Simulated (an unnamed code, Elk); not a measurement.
Files that Elk wrote for Ga2Cu, in atomic units. Theory: DFT, PBE, all-electron APW+lo, Dirac cores, scalar-relativistic bands (Elk 11.2.3 with local patches).

```xyz
3
Lattice="2.8300 0.0000 0.0000 0.0000 2.8300 0.0000 0.0000 0.0000 5.8390" Properties=species:S:1:pos:R:3 pbc="T T T"
Ga    1.4150    1.4150    1.7225
Ga    1.4150    1.4150    4.1165
Cu    0.0000    0.0000    0.0000
```

The cell is COD entry 1524302, as deposited and not checked against the literature; nothing was relaxed.

The runs use a Γ-centred 10×10×5 k mesh, Fermi–Dirac smearing of 0.0816 eV, R·Kmax = 8 on the mean sphere radius, lmax = 10, no spin polarisation; the unnamed code's LAPW agrees with Elk's plain run of this crystal in finding no gap (where the two part, Elk's levels and gaps are left out).

EVALCORE.OUT

```
Species :    1 (Ga), atom :    1
 n =  1, l =  0, k =  1 :   -375.4070234    
 n =  2, l =  0, k =  1 :   -45.94214750    
 n =  2, l =  1, k =  1 :   -40.61869824    
 n =  2, l =  1, k =  2 :   -39.60244018    
 n =  3, l =  0, k =  1 :   -5.012715050    
 n =  3, l =  1, k =  1 :   -3.292489544    
 n =  3, l =  1, k =  2 :   -3.159230882    
Species :    1 (Ga), atom :    2
 n =  1, l =  0, k =  1 :   -375.4070234    
 n =  2, l =  0, k =  1 :   -45.94214750    
 n =  2, l =  1, k =  1 :   -40.61869824    
 n =  2, l =  1, k =  2 :   -39.60244018    
 n =  3, l =  0, k =  1 :   -5.012715050    
 n =  3, l =  1, k =  1 :   -3.292489544    
 n =  3, l =  1, k =  2 :   -3.159230882    
Species :    2 (Cu), atom :    1
 n =  1, l =  0, k =  1 :   -324.8737449    
 n =  2, l =  0, k =  1 :   -38.72297193    
 n =  2, l =  1, k =  1 :   -33.88147475    
 n =  2, l =  1, k =  2 :   -33.12834654    
 n =  3, l =  0, k =  1 :   -3.890647065
```

LINENGY.OUT

```
Species : 1 (Ga), atom : 1
 APW functions :
  l = 0, energy derivative = 0 :   0.1500000000    
  l = 1, energy derivative = 0 :   0.1500000000    
  l = 2, energy derivative = 0 :   0.1500000000    
  l = 3, energy derivative = 0 :   0.1500000000    
  l = 4, energy derivative = 0 :   0.1500000000    
  l = 5, energy derivative = 0 :   0.1500000000    
  l = 6, energy derivative = 0 :   0.1500000000    
  l = 7, energy derivative = 0 :   0.1500000000    
  l = 8, energy derivative = 0 :   0.1500000000    
  l = 9, energy derivative = 0 :   0.1500000000    
  l = 10, energy derivative = 0 :   0.1500000000    
 local-orbital functions :
  l.o. = 1, l = 0, energy derivative = 0 :   0.1500000000    
  l.o. = 1, l = 0, energy derivative = 1 :   0.1500000000    
  l.o. = 2, l = 1, energy derivative = 0 :   0.1500000000    
  l.o. = 2, l = 1, energy derivative = 1 :   0.1500000000    
  l.o. = 3, l = 2, energy derivative = 0 :   0.1500000000    
  l.o. = 3, l = 2, energy derivative = 1 :   0.1500000000    
  l.o. = 4, l = 2, energy derivative = 0 :   0.1500000000    
  l.o. = 4, l = 2, energy derivative = 0 :  -0.2677506214    
  l.o. = 5, l = 2, energy derivative = 0 :   0.1500000000    
  l.o. = 5, l = 2, energy derivative = 1 :   0.1500000000    
  l.o. = 5, l = 2, energy derivative = 2 :   0.1500000000    
Species : 1 (Ga), atom : 2
 APW functions :
  l = 0, energy derivative = 0 :   0.1500000000    
  l = 1, energy derivative = 0 :   0.1500000000    
  l = 2, energy derivative = 0 :   0.1500000000    
  l = 3, energy derivative = 0 :   0.1500000000    
  l = 4, energy derivative = 0 :   0.1500000000    
  l = 5, energy derivative = 0 :   0.1500000000    
  l = 6, energy derivative = 0 :   0.1500000000    
  l = 7, energy derivative = 0 :   0.1500000000    
  l = 8, energy derivative = 0 :   0.1500000000    
  l = 9, energy derivative = 0 :   0.1500000000    
  l = 10, energy derivative = 0 :   0.1500000000    
 local-orbital functions :
  l.o. = 1, l = 0, energy derivative = 0 :   0.1500000000    
  l.o. = 1, l = 0, energy derivative = 1 :   0.1500000000    
  l.o. = 2, l = 1, energy derivative = 0 :   0.1500000000    
  l.o. = 2, l = 1, energy derivative = 1 :   0.1500000000    
  l.o. = 3, l = 2, energy derivative = 0 :   0.1500000000    
  l.o. = 3, l = 2, energy derivative = 1 :   0.1500000000    
  l.o. = 4, l = 2, energy derivative = 0 :   0.1500000000    
  l.o. = 4, l = 2, energy derivative = 0 :  -0.2677506214    
  l.o. = 5, l = 2, energy derivative = 0 :   0.1500000000    
  l.o. = 5, l = 2, energy derivative = 1 :   0.1500000000    
  l.o. = 5, l = 2, energy derivative = 2 :   0.1500000000    
Species : 2 (Cu), atom : 1
 APW functions :
  l = 0, energy derivative = 0 :   0.1500000000    
  l = 1, energy derivative = 0 :   0.1500000000    
  l = 2, energy derivative = 0 :   0.1500000000    
  l = 3, energy derivative = 0 :   0.1500000000    
  l = 4, energy derivative = 0 :   0.1500000000    
  l = 5, energy derivative = 0 :   0.1500000000    
  l = 6, energy derivative = 0 :   0.1500000000    
  l = 7, energy derivative = 0 :   0.1500000000    
  l = 8, energy derivative = 0 :   0.1500000000    
  l = 9, energy derivative = 0 :   0.1500000000    
  l = 10, energy derivative = 0 :   0.1500000000    
 local-orbital functions :
  l.o. = 1, l = 0, energy derivative = 0 :   0.1500000000    
  l.o. = 1, l = 0, energy derivative = 1 :   0.1500000000    
  l.o. = 2, l = 1, energy derivative = 0 :   0.1500000000    
  l.o. = 2, l = 1, energy derivative = 1 :   0.1500000000    
  l.o. = 3, l = 2, energy derivative = 0 :   0.1500000000    
  l.o. = 3, l = 2, energy derivative = 1 :   0.1500000000    
  l.o. = 4, l = 1, energy derivative = 0 :   0.1500000000    
  l.o. = 4, l = 1, energy derivative = 0 :   -2.323897436    
  l.o. = 5, l = 2, energy derivative = 0 :   0.1500000000    
  l.o. = 5, l = 2, energy derivative = 0 :   0.1781215044    
  l.o. = 6, l = 2, energy derivative = 0 :   0.1500000000    
  l.o. = 6, l = 2, energy derivative = 1 :   0.1500000000    
  l.o. = 6, l = 2, energy derivative = 2 :   0.1500000000
```

Problem. The reference level, the Fermi level, lies at 0.27195 Ha. How far below it, in eV, is the 2p1/2 level of the first atom?

Solution. 1112.7 eV.

Wall times with 3 atoms in the input: unnamed code, 2 min on one thread of Arm Neoverse V2. The unnamed code was a development build.
